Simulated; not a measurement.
## Ge: two-dimensional strain map

All numbers below come from DFT PBE, scalar-relativistic, plane waves, PAW. The runs took a 420 eV cutoff, a Γ-centred 14×14×14 mesh and Gaussian smearing (0.15 eV). No spin polarisation. Energies are free energies at this smearing, counted from the undisturbed cell; pressure is positive in compression.

The starting cell (as given, not relaxed at this level; it stands at 3.7 GPa):

```
CELL_PARAMETERS angstrom
0.00000 2.82877 2.82877
2.82877 0.00000 2.82877
2.82877 2.82877 0.00000
ATOMIC_POSITIONS crystal
Ge 0.50000 0.50000 0.50000
Ge 0.75000 0.75000 0.75000
```

The cell is strained by p along both x and y and by q along z, fractional coordinates fixed. Points are written (p, q).

Energy above the undisturbed cell in meV/atom (a dash: not computed):

| p \ q | -0.080 | -0.040 | 0.000 | 0.040 | 0.080 |
| --- | --- | --- | --- | --- | --- |
| -0.080 | 530.0 | 378.4 | 274.4 | 212.7 | 186.8 |
| -0.040 | 251.9 | 149.2 | 84.6 | 54.6 | 53.8 |
| 0.000 | 100.5 | 35.1 | 0.0 | -7.5 | 9.1 |
| 0.040 | 43.7 | 6.6 | -6.6 | 2.5 | 31.2 |
| 0.080 | 55.1 | 39.7 | 43.0 | 64.2 | 101.5 |

Pressure in GPa:

```
 p \ q  -0.080  -0.040  0.000  0.040  0.080
-0.080    37.0    28.8   21.9   16.2   11.7
-0.040    21.8    16.0   11.1    7.2    4.1
 0.000    11.1     7.0    3.7    1.0   -1.2
 0.040     3.8     1.0   -1.3   -3.2   -4.6
 0.080    -1.1    -3.0   -4.6   -5.8   -6.8
```

Gap on the k-mesh in eV:

```csv
p \ q,-0.080,-0.040,0.000,0.040,0.080
-0.080,0.11,0.00,0.00,0.00,0.00
-0.040,0.00,0.38,0.20,0.00,0.00
0.000,0.00,0.00,0.00,0.00,0.00
0.040,0.00,0.00,0.00,0.00,0.00
0.080,0.00,0.00,0.00,0.00,0.00
```

Where the gap reads zero the k-mesh, chosen for the insulator, is on the coarse side.

Timing: 25 of the runs behind this (PBE single point; inputs of 2 atoms) took 3.5 to 16 s of wall time each (median 8.8 s), on one thread of AMD EPYC 7R43 (Zen 3) or Arm Neoverse V1. Launch command: `dft run input.yaml --threads 1 --pin off --max-ram 2560MiB --backend cpu --events-out ev --progress --plain --runs-dir out`. The hosts were shared with other jobs. The program was a development build.
